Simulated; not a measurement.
How the gradients follow the element M in Rb3VS4 and its analogues

Computed with an electronic-structure code: DFT, PBE, plane waves and PAW, scalar-relativistic, 420 eV cutoff. The cells come from the COD and the Materials Project (computed, not necessarily observed phases), with the atoms as given or relaxed (PBE, cell held). Forces reach 0.2 eV/Å in them. Spin–orbit coupling is left out, which moves gradients at and beside heavy atoms (Ta) by some per cent and at some sites by far more. All compounds take space group Pnma with the same Wyckoff sites and nearly the same cell shape, and differ in the element M (V, Ta, Nb). Sites are named by their Wyckoff letter. V_zz in 10²¹ V/m².

| M | compound | source | cell edges (Å) | first shell of Rb on d | Rb on d: V_zz (η) | Rb on c: V_zz (η) | M on c: V_zz (η) |
| --- | --- | --- | --- | --- | --- | --- | --- |
| V | Rb3VS4 | COD, relaxed | 9.396, 10.889, 9.364 | 7 S at 3.27–3.50 Å; also 1 Rb at 3.83 Å | 2.81 (0.55) | 4.39 (0.41) | -0.65 (0.35) |
| Ta | Rb3TaS4 | MP | 9.648, 11.128, 9.740 | 7 S at 3.36–3.70 Å; also 1 Rb at 3.93 Å | ? | ? | ? |
| Nb | Rb3NbS4 | MP, relaxed | 9.653, 11.134, 9.778 | 7 S at 3.35–3.70 Å; also 1 Rb at 3.95 Å | 2.93 (0.54) | 3.44 (0.71) | -1.36 (0.92) |

Question: Estimate the values withheld for Rb3TaS4.

Answer: Rb on d: 2.99 (0.54); Rb on c: 3.61 (0.66); Ta on c: -3.25 (0.81).

Run times: 3 timed runs behind this (inputs of 32 atoms) took 2.9 to 5.7 min of wall time each, on one thread of Arm Neoverse V1. Launch command: `dft run input.yaml --threads 1 --pin off --max-ram 3072MiB --backend cpu --events-out ev --progress --plain --runs-dir out`. The hosts were shared, so the times are rough. The program was a development build.
